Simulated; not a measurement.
Method: DFT PBE, scalar-relativistic, plane waves, PAW. All cells share a 420 eV cutoff and Γ-centred k meshes spaced at most about 0.3 Å⁻¹ (about 0.25 or finer for metals, 2π included). No spin polarisation.

Each guess is relaxed in cell and atoms at zero pressure, on a coarse mesh first where it starts far from rest and then on a converged one. The steps can't lower the symmetry of the start, but it can rise. Energies are static (0 K, no zero-point motion).

This guess for HfC isn't its lowest structure:

```cif
data_structure
_symmetry_space_group_name_H-M 'P4/mmm'
_symmetry_Int_Tables_number 123
_cell_length_a 3.2372
_cell_length_b 3.2372
_cell_length_c 3.1416
_cell_angle_alpha 90.000
_cell_angle_beta 90.000
_cell_angle_gamma 90.000
_cell_volume 32.92
loop_
_atom_site_label
_atom_site_type_symbol
_atom_site_symmetry_multiplicity
_atom_site_Wyckoff_symbol
_atom_site_fract_x
_atom_site_fract_y
_atom_site_fract_z
_atom_site_occupancy
Hf1 Hf 1 b 0.00000 0.00000 0.50000 1
C1 C 1 d 0.50000 0.50000 0.50000 1
```

**Question.** What does it relax into?

**Answer.** P4/mmm at 16.5 Å³/atom → P4/mmm at 19.4 Å³/atom. Conventional cell: a = 3.146 Å, c = 3.918 Å. Hf is surrounded by 4 C at 2.22 Å and 4 Hf at 3.15 Å; around C lie 4 Hf at 2.22 Å.

```xyz
2
Lattice="3.1464 0.0000 0.0000 0.0000 3.1464 0.0000 0.0000 0.0000 3.9181" Properties=species:S:1:pos:R:3 pbc="T T T"
Hf    0.0000    0.0000    0.0000
C     1.5732    1.5732    0.0000
```

**Question.** How far does this end lie above the lowest form of HfC relaxed in the same way, and what is that form?

**Answer.** It lies 1.34 eV/atom above the lowest of the 9 forms computed, a structure that the Crystallography Open Database (COD) lists, of the rock salt type. Space group Fm-3m (No. 225), cubic, a = 4.651 Å. Around Hf lie 6 C at 2.33 Å; C has 6 Hf at 2.33 Å. That form has 12.6 Å³/atom and no gap on its mesh, nor has the guess's end. Counting C atoms around Hf (those within 1.25 times the shortest such distance or 1.15 times the sum of covalent radii), the guess's end has Hf 4 and the lowest form has Hf 6.

Spin–orbit coupling, which can matter for Hf, is left out. Some structure types and database cells were kept out of the candidates from the start, so a known form may be missing.
